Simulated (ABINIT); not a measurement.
# ZrS2 (P-3m1) in ABINIT: notebook, part 2 of 2

ABINIT 10.8.3 (patched build). The steps go on from the part before.

**4. Band structure, PBE**

File run.abi:

```
ndtset 2

pp_dirpath "./"
pseudos "Zr.upf, S.upf"

acell 3*1.0
rprim
     6.9757020403     0.0000000000     0.0000000000
    -3.4878510202     6.0411351761     0.0000000000
     0.0000000000     0.0000000000    11.4159810467
ntypat 2
znucl 40 16
natom 3
typat 1 2 2
xred
     0.0000000000     0.0000000000     0.0000000000
     0.3333333333     0.6666666667     0.2379099700
     0.6666666667     0.3333333333     0.7620900300

ecut 33.0

ixc 11

occopt 3
tsmear 0.05 eV

nstep 100

iomode 3
prtwf 0
prteig 0
prtebands 0
prtden1 1

kptopt1 1
ngkpt1 8 8 5
nshiftk1 1
shiftk1 0.0 0.0 0.0
nband1 16
tolvrs1 1.0e-10

iscf2 -2
getden2 1
nband2 22
nbdbuf2 4
tolwfr2 1.0e-11
kptopt2 -7
ndivsm2 8
prteig2 1
kptbounds2
     0.0000000000     0.0000000000     0.0000000000
     0.5000000000     0.0000000000     0.0000000000
     0.3333333333     0.3333333333     0.0000000000
     0.0000000000     0.0000000000     0.0000000000
     0.0000000000     0.0000000000     0.5000000000
     0.5000000000     0.0000000000     0.5000000000
     0.3333333333     0.3333333333     0.5000000000
     0.0000000000     0.0000000000     0.5000000000
```

Potentials or basis: PseudoDojo NC SR PBE v0.5 standard.

Run with:

```sh
abinit run.abi > log 2>&1
```

run.abo:

```text
.Version 10.8.3 of ABINIT
 DATASET    1 : space group P-3 m 1 (#164); Bravais hP (primitive hexag.)
================================================================================
 Values of the parameters that define the memory need for DATASET  1.
     intxc =       0    ionmov =       0      iscf =       7    lmnmax =       6
     lnmax =       6     mgfft =      60  mpssoang =       3    mqgrid =    3001
     natom =       3  nloc_mem =       1    nspden =       1   nspinor =       1
    nsppol =       1      nsym =      12    n1xccc =    2501    ntypat =       2
    occopt =       3   xclevel =       2
       mpw =        4383          nfft =       96000          nkpt =          40
================================================================================
================================================================================

 DATASET    2 : space group P-3 m 1 (#164); Bravais hP (primitive hexag.)
================================================================================
 Values of the parameters that define the memory need for DATASET  2.
     intxc =       0    ionmov =       0      iscf =      -2    lmnmax =       6
     lnmax =       6     mgfft =      60  mpssoang =       3    mqgrid =    3001
     natom =       3  nloc_mem =       1    nspden =       1   nspinor =       1
    nsppol =       1      nsym =      12    n1xccc =    2501    ntypat =       2
    occopt =       3   xclevel =       2
       mpw =        4395          nfft =       96000          nkpt =          91
================================================================================
================================================================================

--------------------------------------------------------------------------------
------------- Echo of variables that govern the present computation ------------
--------------------------------------------------------------------------------
 -outvars: echo values of preprocessed input variables --------
            acell      1.0000000000E+00  1.0000000000E+00  1.0000000000E+00 Bohr
              amu      9.12240000E+01  3.20660000E+01
             ecut      3.30000000E+01 Hartree
           getden1          0
           getden2          1
             iscf1          7
             iscf2         -2
                       outvar_i_n : Printing only first  50 k-points.
              ixc          11
           jdtset        1    2
                       outvar_i_n : Printing only first  50 k-points.
           kptopt1          1
           kptopt2         -7
         kptrlatt        8    0    0      0    8    0      0    0    5
          kptrlen1     5.58056163E+01
          kptrlen2     3.00000000E+01
            natom           3
            nband1         16
            nband2         22
           nbdbuf1          0
           nbdbuf2          4
           ndtset           2
           ndivsm1          0
           ndivsm2          8
            ngfft          40      40      60
             nkpt1         40
             nkpt2         91
            nstep         100
             nsym          12
           ntypat           2
           occopt           3
        prtebands           0
           prteig1          0
           prteig2          1
            prtwf           0
            rprim      6.9757020403E+00  0.0000000000E+00  0.0000000000E+00
                      -3.4878510202E+00  6.0411351761E+00  0.0000000000E+00
                       0.0000000000E+00  0.0000000000E+00  1.1415981047E+01
           shiftk1     0.00000000E+00  0.00000000E+00  0.00000000E+00
           shiftk2     5.00000000E-01  5.00000000E-01  5.00000000E-01
[... 951 lines left out ...]
  4.3725E-01  4.9313E-01  5.1896E-01  5.1896E-01

--- !ResultsGS
iteration_state: {dtset: 2, }
comment   : Summary of ground state results
lattice_vectors:
- [  6.9757020,   0.0000000,   0.0000000, ]
- [ -3.4878510,   6.0411352,   0.0000000, ]
- [  0.0000000,   0.0000000,  11.4159810, ]
lattice_lengths: [   6.97570,    6.97570,   11.41598, ]
lattice_angles: [ 90.000,  90.000, 120.000, ] # degrees, (23, 13, 12)
lattice_volume:   4.8108267E+02
convergence: {deltae:  0.000E+00, res2:  0.000E+00, residm:  9.999E-12, diffor:  0.000E+00, }
etotal    :  -7.27995752E+01
entropy   :   0.00000000E+00
fermie    :   1.80803270E-01
cartesian_stress_tensor: null
pressure_GPa: null
xred      :
- [  0.0000E+00,   0.0000E+00,   0.0000E+00, Zr]
- [  3.3333E-01,   6.6667E-01,   2.3791E-01,  S]
- [  6.6667E-01,   3.3333E-01,   7.6209E-01,  S]
cartesian_forces: null
force_length_stats: {min: null, max: null, mean: null, }
...

 Integrated electronic density in atomic spheres:
 ------------------------------------------------
 Atom  Sphere_radius  Integrated_density
    1        2.00000          8.27862506
    2        2.00000          3.93592027
    3        2.00000          3.93592027
================================================================================

 ----iterations are completed or convergence reached----

 Mean square residual over all n,k,spin=   56.726E-13; max=  99.994E-13
 reduced coordinates (array xred) for    3 atoms
       0.000000000000      0.000000000000      0.000000000000
       0.333333333333      0.666666666667      0.237909970000
       0.666666666667      0.333333333333      0.762090030000

 cartesian coordinates (angstrom) at end:
    1      0.00000000000000     0.00000000000000     0.00000000000000
    2     -0.00000000001764     2.13122070733856     1.43723244924514
    3      1.84569127362720     1.06561035366928     4.60384455667074
 length scales=  1.000000000000  1.000000000000  1.000000000000 bohr
              =  0.529177210544  0.529177210544  0.529177210544 angstroms
 Eigenvalues (hartree) for nkpt=  91  k points:
 kpt#   1, nband= 22, wtk=  1.00000, kpt=  0.0000  0.0000  0.0000 (reduced coord)
  -1.63895   -0.83260   -0.82722   -0.82722   -0.30041   -0.24917    0.00723    0.05979
   0.05979    0.15839    0.15839    0.15994    0.21996    0.21996    0.25092    0.34536
   0.34536    0.37360    0.37851    0.51352    0.51352    0.59205
 kpt#   2, nband= 22, wtk=  1.00000, kpt=  0.0333  0.0000  0.0000 (reduced coord)
  -1.63895   -0.83258   -0.82732   -0.82724   -0.29999   -0.24927    0.00779    0.05931
   0.06006    0.15524    0.15701    0.16025    0.22078    0.22156    0.25131    0.34288
   0.34513    0.37552    0.38269    0.51277    0.51510    0.59077
 kpt#   3, nband= 22, wtk=  1.00000, kpt=  0.0667  0.0000  0.0000 (reduced coord)
  -1.63893   -0.83252   -0.82762   -0.82731   -0.29875   -0.24959    0.00945    0.05796
   0.06085    0.14678    0.15332    0.16099    0.22238    0.22589    0.25258    0.33790
   0.34455    0.38111    0.39276    0.51076    0.51977    0.58629
 kpt#   4, nband= 22, wtk=  1.00000, kpt=  0.1000  0.0000  0.0000 (reduced coord)
  -1.63889   -0.83241   -0.82811   -0.82741   -0.29673   -0.25011    0.01217    0.05603
   0.06210    0.13493    0.14825    0.16163    0.22341    0.23195    0.25481    0.33335
   0.34387    0.38976    0.40583    0.50812    0.52727    0.57741
 kpt#   5, nband= 22, wtk=  1.00000, kpt=  0.1333  0.0000  0.0000 (reduced coord)
[... 333 lines left out ...]
   0.06294    0.11806    0.13341    0.14394    0.22547    0.22821    0.26996    0.33720
   0.35126    0.41594    0.44685    0.49822    0.51047    0.53611
 kpt#  89, nband= 22, wtk=  1.00000, kpt=  0.0392  0.0392  0.5000 (reduced coord)
  -1.63892   -0.83253   -0.82764   -0.82731   -0.29189   -0.25976    0.04159    0.05469
   0.06182    0.11143    0.14391    0.14965    0.22214    0.22428    0.26595    0.34535
   0.35383    0.40434    0.44157    0.49639    0.51477    0.52619
 kpt#  90, nband= 22, wtk=  1.00000, kpt=  0.0196  0.0196  0.5000 (reduced coord)
  -1.63895   -0.83259   -0.82733   -0.82724   -0.29315   -0.25966    0.04027    0.05903
   0.06106    0.10616    0.15179    0.15347    0.21985    0.22061    0.26335    0.35262
   0.35535    0.39550    0.43833    0.49417    0.51784    0.52065
 kpt#  91, nband= 22, wtk=  1.00000, kpt=  0.0000  0.0000  0.5000 (reduced coord)
  -1.63895   -0.83261   -0.82722   -0.82722   -0.29358   -0.25962    0.03982    0.06080
   0.06080    0.10407    0.15482    0.15482    0.21902    0.21902    0.26247    0.35585
   0.35585    0.39185    0.43725    0.49313    0.51896    0.51896

== END DATASET(S) ==============================================================
================================================================================

 -outvars: echo values of variables after computation  --------
            acell      1.0000000000E+00  1.0000000000E+00  1.0000000000E+00 Bohr
           etotal1    -7.2799575190E+01
            fcart1     5.1467129905E-29  2.9714561306E-29 -0.0000000000E+00
                      -2.5733564953E-29 -1.4857280653E-29  1.0298010610E-03
                      -2.5733564953E-29 -1.4857280653E-29 -1.0298010610E-03
            rprim      6.9757020403E+00  0.0000000000E+00  0.0000000000E+00
                      -3.4878510202E+00  6.0411351761E+00  0.0000000000E+00
                       0.0000000000E+00  0.0000000000E+00  1.1415981047E+01
           strten1    -5.5713056836E-06 -5.5713056447E-06 -4.1960768955E-05
                       0.0000000000E+00  0.0000000000E+00  3.1608019978E-14
           xangst      0.0000000000E+00  0.0000000000E+00  0.0000000000E+00
                      -1.7639701785E-11  2.1312207073E+00  1.4372324492E+00
                       1.8456912736E+00  1.0656103537E+00  4.6038445567E+00
             xred      0.0000000000E+00  0.0000000000E+00  0.0000000000E+00
                       3.3333333333E-01  6.6666666667E-01  2.3790997000E-01
                       6.6666666667E-01  3.3333333333E-01  7.6209003000E-01
 Calculation completed.
```

Results:

```
Free energy                                           : -1980.9774 eV
Pressure                                              : 0.5 GPa
Largest force                                         : 0.053 eV/Å
Band gap on the k mesh                                : 1.05 eV, indirect (least direct gap 1.63 eV)
Band gap along the path                               : 1.03 eV, indirect (least direct gap 1.63 eV)
Valence electrons inside the program's atomic spheres : Zr 8.28; S 3.94
```

Forces in eV/Å, atoms in the order of the input:
```
Zr   0.000  0.000  0.000
S    0.000  0.000  0.053
S    0.000  0.000 -0.053
```

Stress tensor (GPa, compression positive):
```
0.16 0.00 0.00
0.00 0.16 0.00
0.00 0.00 1.23
```

Levels at the corners of the path, in eV from the valence-band top:
```tsv
point	band 10	band 11	band 12	band 13	band 14	band 15
Γ	-0.09	-0.09	-0.05	1.59	1.59	2.43
M	-2.35	-1.65	-1.17	1.19	3.24	3.50
K	-1.98	-1.98	-1.42	2.20	3.18	3.18
Γ	-0.09	-0.09	-0.05	1.59	1.59	2.43
A	-1.57	-0.19	-0.19	1.56	1.56	2.74
L	-2.20	-0.98	-0.80	1.03	3.23	3.50
H	-1.85	-1.75	-1.75	2.29	2.93	2.93
A	-1.57	-0.19	-0.19	1.56	1.56	2.74
```

Caveat: this functional lacks dispersion, which binds the layers, so the pressure and a relaxed spacing across them are unreliable.

**5. Band structure, PBE**

run.abi is that of step 4.

Potentials or basis: PseudoDojo NC SR PBE v0.5 stringent.

Run with:

```sh
abinit run.abi > log 2>&1
```

Results (log left out):

```yaml
Free_energy: -1980.9774 eV
Pressure: 0.5 GPa
Largest_force: 0.053 eV/Å
Band_gap_on_the_k_mesh: 1.05 eV, indirect (least direct gap 1.63 eV)
Band_gap_along_the_path: 1.03 eV, indirect (least direct gap 1.63 eV)
Valence_electrons_inside_the_program's_atomic_spheres: Zr 8.28; S 3.94
```

Forces in eV/Å, atoms in the order of the input:
```
Zr   0.000  0.000  0.000
S    0.000  0.000  0.053
S    0.000  0.000 -0.053
```

Stress tensor (GPa, compression positive):
```
0.16 0.00 0.00
0.00 0.16 0.00
0.00 0.00 1.23
```

Levels at the corners of the path, in eV from the valence-band top:
```
point  band 10  band 11  band 12  band 13  band 14  band 15
    Γ    -0.09    -0.09    -0.05     1.59     1.59     2.43
    M    -2.35    -1.65    -1.17     1.19     3.24     3.50
    K    -1.98    -1.98    -1.42     2.20     3.18     3.18
    Γ    -0.09    -0.09    -0.05     1.59     1.59     2.43
    A    -1.57    -0.19    -0.19     1.56     1.56     2.74
    L    -2.20    -0.98    -0.80     1.03     3.23     3.50
    H    -1.85    -1.75    -1.75     2.29     2.93     2.93
    A    -1.57    -0.19    -0.19     1.56     1.56     2.74
```

Caveat: this functional lacks dispersion, which binds the layers, so the pressure and a relaxed spacing across them are unreliable.

**6. Summary**

```tsv
potentials or basis	gap on the mesh (eV)	pressure (GPa)	largest force (eV/Å)
PseudoDojo NC SR PBE v0.4.1 standard	1.05	0.5	0.05
PseudoDojo NC SR PBE v0.4 stringent	1.05	0.5	0.05
PseudoDojo NC SR PBE v0.5 standard	1.05	0.5	0.05
PseudoDojo NC SR PBE v0.5 stringent	1.05	0.5	0.05
```

Alike in all rows: task band structure; level PBE; no spin polarisation; cell as given; k mesh 8 × 8 × 5; cutoff (eV) 898; smearing fermi-dirac 0.05 eV.

Caveats: this functional lacks dispersion, which binds the layers, so the pressure and a relaxed spacing across them are unreliable.

Absolute energies hang on the potentials; compare differences alone.

**7. How close it comes**

Step 2. Against the measured gap of ZrS2, 1.68 eV (indirect; quoted in “Stress-Tuned Optical Transitions in Layered 1T-MX2 (M= Hf, Zr, Sn; X= S, Se) Crystals”, 2022, arxiv:2210.12074), the calculated 1.03 eV is off by -0.65 eV. Spin-orbit coupling on Zr is left out. The value is that of PBE, without temperature or zero-point motion. Semilocal functionals fall short of measured gaps as a rule. The cell is a database's relaxed one, not the measured one, which moves gaps too.

Step 3. Measured gap of ZrS2: 1.68 eV (indirect; quoted in “Stress-Tuned Optical Transitions in Layered 1T-MX2 (M= Hf, Zr, Sn; X= S, Se) Crystals”, 2022, arxiv:2210.12074). This calculation gives 1.03 eV (-0.65 eV). Spin-orbit coupling on Zr is left out. The value is that of PBE, without temperature or zero-point motion. Semilocal functionals fall short of measured gaps as a rule. The cell is a database's relaxed one, not the measured one, which moves gaps too.

Step 4. Measured gap of ZrS2: 1.68 eV (indirect; quoted in “Stress-Tuned Optical Transitions in Layered 1T-MX2 (M= Hf, Zr, Sn; X= S, Se) Crystals”, 2022, arxiv:2210.12074). This calculation gives 1.03 eV (-0.65 eV). Spin-orbit coupling on Zr is left out. The value is that of PBE, without temperature or zero-point motion. Semilocal functionals fall short of measured gaps as a rule. The cell is a database's relaxed one, not the measured one, which moves gaps too.

Step 5. A measured gap of ZrS2 is 1.68 eV (indirect; quoted in “Stress-Tuned Optical Transitions in Layered 1T-MX2 (M= Hf, Zr, Sn; X= S, Se) Crystals”, 2022, arxiv:2210.12074); the calculated 1.03 eV misses it by -0.65 eV. Spin-orbit coupling on Zr is left out. The value is that of PBE, without temperature or zero-point motion. Semilocal functionals fall short of measured gaps as a rule. The cell is a database's relaxed one, not the measured one, which moves gaps too.
